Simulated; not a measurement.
**Calculated quadrupolar parameters for RbMgPO₄**

The cell is a computed structure from the Materials Project (it need not be an observed phase), taken as it stands.

Space group Pnma (No. 62); a = 8.9202, b = 5.5167, c = 9.9271 Å.

| site | Wyckoff | site symmetry | x | y | z |
| --- | --- | --- | --- | --- | --- |
| Rb | 4c | .m. | 0.0011 | 0.2500 | 0.3189 |
| Mg | 4c | .m. | 0.3253 | 0.2500 | 0.5815 |
| P | 4c | .m. | 0.2874 | 0.7500 | 0.4149 |
| O13 | 4c | .m. | 0.2235 | 0.7500 | 0.2704 |
| O17 | 4c | .m. | 0.4599 | 0.7500 | 0.4115 |
| O21 | 8d | 1 | 0.2286 | 0.9784 | 0.4903 |

One atom of each set is listed.

Computed with an electronic-structure code: DFT, PBE, plane waves and PAW, scalar-relativistic, 420 eV cutoff, Γ-centred 3×5×3 k-points, Fermi–Dirac smearing 0.02 eV.

C_Q = eQV_zz/h, which is 24.18 MHz for Q = 1 b and V_zz = 10²¹ V/m²; η = (V_xx − V_yy)/V_zz.

Rb-85: I = 5/2, Q = 276.0 mb; Mg-25: I = 5/2, Q = 199.4 mb; O-17: I = 5/2, Q = -25.58 mb. Quadrupole moments are those of Pyykkö's year-2017 table.

(1) Which values are expected at the nuclei?

Answers

(1) 

```json
{"site": "Rb", "atoms": "4", "first shell": "4 O at 3.04–3.06 Å; also 2 O at 3.43 Å", "V_zz (10²¹ V/m²)": "1.08", "η": "0.04", "C_Q (MHz)": "7.24"}
{"site": "Mg", "atoms": "4", "first shell": "4 O at 1.92–1.95 Å", "V_zz (10²¹ V/m²)": "-0.92", "η": "0.26", "C_Q (MHz)": "-4.42"}
{"site": "P", "atoms": "4", "first shell": "4 O at 1.54–1.56 Å", "V_zz (10²¹ V/m²)": "-0.20", "η": "0.20", "C_Q (MHz)": "–"}
{"site": "O13", "atoms": "4", "first shell": "1 P at 1.54 Å, 1 Mg at 1.92 Å, angle 171°", "V_zz (10²¹ V/m²)": "9.22", "η": "0.09", "C_Q (MHz)": "-5.70"}
{"site": "O17", "atoms": "4", "first shell": "1 P at 1.54 Å, 1 Mg at 1.92 Å, angle 177°", "V_zz (10²¹ V/m²)": "9.24", "η": "0.06", "C_Q (MHz)": "-5.72"}
{"site": "O21", "atoms": "8", "first shell": "1 P at 1.56 Å, 1 Mg at 1.95 Å, angle 134°; also 2 Rb at 3.04–3.06 Å", "V_zz (10²¹ V/m²)": "8.80", "η": "0.11", "C_Q (MHz)": "-5.44"}
```

At O13 and O21 V_zz points along the shorter of its two bonds, to P (within 4°) in each case. At O17 V_zz points along the line of its two bonds (within 1°).

P has no stable isotope with a ground-state quadrupole moment in the table, so no C_Q is given.

Without spin–orbit coupling (the program notes it for Rb) the gradients can shift by some per cent, and by up to a factor of two, as the program warns.

Cost: the run behind this (28 atoms in its input) needed 87 s on one thread of Arm Neoverse V2. Launch command: `dft run input.yaml --threads 1 --pin off --max-ram 2560MiB --backend cpu --events-out ev --progress --plain --runs-dir out`. The host was shared, so the time is rough. The program was a development build.
